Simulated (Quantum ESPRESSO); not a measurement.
TaC:

```
CELL_PARAMETERS angstrom
0.00000 2.22300 2.22300
2.22300 0.00000 2.22300
2.22300 2.22300 0.00000
ATOMIC_POSITIONS crystal
Ta 0.00000 0.00000 0.00000
C 0.50000 0.50000 0.50000
```

Base run:

- Program: Quantum ESPRESSO 7.5
- Functional: rSCAN
- Potentials or basis: SG15 PBE 1.2
- Cutoff: 1197 eV
- Density cutoff: 4789 eV
- k mesh: 8 × 8 × 8
- Occupations: fermi-dirac, width 0.05 eV
- Spin: no spin polarisation

Its results: band gap on the k mesh none (metal or under the smearing width); pressure -8.0 GPa.

The run is repeated on the same cell with these changes: functional from rSCAN to SCAN. What comes out?

Band gap on the k mesh none (metal or under the smearing width); pressure -8.5 GPa.

Caveats: the potentials were made for another functional, which shifts forces and pressure; spin-orbit coupling is left out, which moves the levels of the heavy elements.

Wall time of the runs with 2 atoms in the input: SCAN band structure, 7.7 min; rSCAN band structure, 8.3 min. They ran on one thread of AMD EPYC 7B13 (Zen 3). Each time covers all that its run computed. The hosts were shared with other jobs, which can slow a run.
